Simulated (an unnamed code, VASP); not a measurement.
One calculation of CuCl, two programs

```
Cu Cl
1.0
     0.00000    2.42810    2.68369
     2.42810    0.00000    2.68369
     2.42810    2.42810    0.00000
Cu Cl
1 1
Direct
  0.00000 0.00000 0.00000
  0.50000 0.50000 0.50000
```

Change from the starting cell: strain -0.050 along x and y, +0.050 along z, atoms carried along.

Alike in both runs: task single point; functional PBE; k mesh 12 × 12 × 12; occupations gaussian, width 0.03 eV; no spin polarisation.

|  | VASP | unnamed code |
| --- | --- | --- |
| version | VASP 6.6.1 | unnamed code |
| potentials or method | VASP PAW PBE potentials, release 64 (Cu, Cl) | scalar-relativistic, plane waves, PAW |
| plane-wave cutoff (eV) | 520 | 420 |
| valence electrons in the cell | 18 | 26 |

The unnamed code gave:

```
gap on the k mesh at the Fermi level (eV)       : 0.33
least direct gap on the mesh (eV)               : 1.78
pressure (GPa)                                  : 6.1
largest component of the traceless stress (GPa) : 2.32
```

Task: Estimate VASP's values.

Result: gap on the k mesh at the Fermi level (eV): 0.33; least direct gap on the mesh (eV): 1.79; pressure (GPa): 6.0; largest component of the traceless stress (GPa): 2.40.

With one functional, cell and mesh, what is left measures potentials, basis and numerics. The two sets of potentials don't hold the same shells in valence.

A k mesh can miss the band edges.
